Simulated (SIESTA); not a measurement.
# SnS under changes of volume

One of the cells (24.863 Å³/atom); the others are scaled copies at fixed shape and fractional positions:

```
CELL_PARAMETERS angstrom
2.07400 -5.74000 0.00000
2.07400 5.74000 0.00000
0.00000 0.00000 4.17700
ATOMIC_POSITIONS crystal
Sn 0.12000 0.88000 0.75000
Sn 0.88000 0.12000 0.25000
S 0.34900 0.65100 0.75000
S 0.65100 0.34900 0.25000
```

Measurements of this composition are mostly on another form, of space group No. 62.

| Property | Result |
| --- | --- |
| Program | SIESTA 5.4.2 |
| Functional | PBEsol |
| Potentials or basis | PseudoDojo 0.4 standard (PBEsol files) |
| Basis | DZP (energy shift 0.003 Ry; two zetas on semicore shells) |
| Grid cutoff | 500 Ry |
| Energy shift | 0.003 Ry |
| k mesh | 7 × 7 × 7 |
| Occupations | fermi-dirac, width 0.05 eV |
| Spin | no spin polarisation |

| volume (Å³/atom) | energy over the lowest point (meV/atom) | pressure (GPa) | gap on the mesh (eV) | largest force (eV/Å) |
| --- | --- | --- | --- | --- |
| 23.371 | 0.00 | 0.2 | 0.53 | 0.343 |
| 23.869 | 1.35 | -1.1 | 0.62 | 0.245 |
| 24.366 | 6.52 | -2.2 | 0.69 | 0.172 |
| 24.863 | 15.14 | -3.3 | 0.76 | 0.282 |
| 25.360 | 26.86 | -4.2 | 0.83 | 0.394 |
| 25.858 | ? | ? | ? | ? |
| 26.355 | 58.32 | -5.8 | 0.95 | 0.582 |

Question: What does the run at 25.858 Å³/atom give?

Answer: Energy over the lowest point 41.35 meV/atom; pressure -5.1 GPa; gap on the mesh 0.89 eV; largest force 0.492 eV/Å.

Worked out: A Birch-Murnaghan fit of order 3 (a polynomial in V^(-2/3)) to the other rows has its minimum at 23.46 Å³/atom with B0 = V·E''(V) = 64 GPa and B' = 4.2 at fixed shape and positions, which overstates the stiffness. It gives 41.36 meV/atom at 25.858 Å³/atom, against the run's 41.35, and -dE/dV = -5.1 GPa, against -5.1. A parabola through the other rows of the gap, of slope 3.12 eV per unit of ln V there, gives 0.89 eV, against the run's 0.89.

Energies are extrapolated to zero smearing.

Caveats: spin-orbit coupling is left out, which moves the levels of the heavy elements; an odd mesh through Γ misses points on the zone boundary, where band edges often lie; the cell was measured hot, at 905 K; the basis of atomic orbitals isn't converged, which shifts pressures, moduli and gaps.

Time and hardware: 7 timed runs behind this (PBEsol single point; inputs of 4 atoms) needed 1.8 to 2.1 min of wall time each (median 1.9 min), on one thread of Arm Neoverse V1. Launch command of the longest: `siesta < SnS.fdf > SnS.out 2>&1`. The hosts were shared with other jobs, which can slow a run.
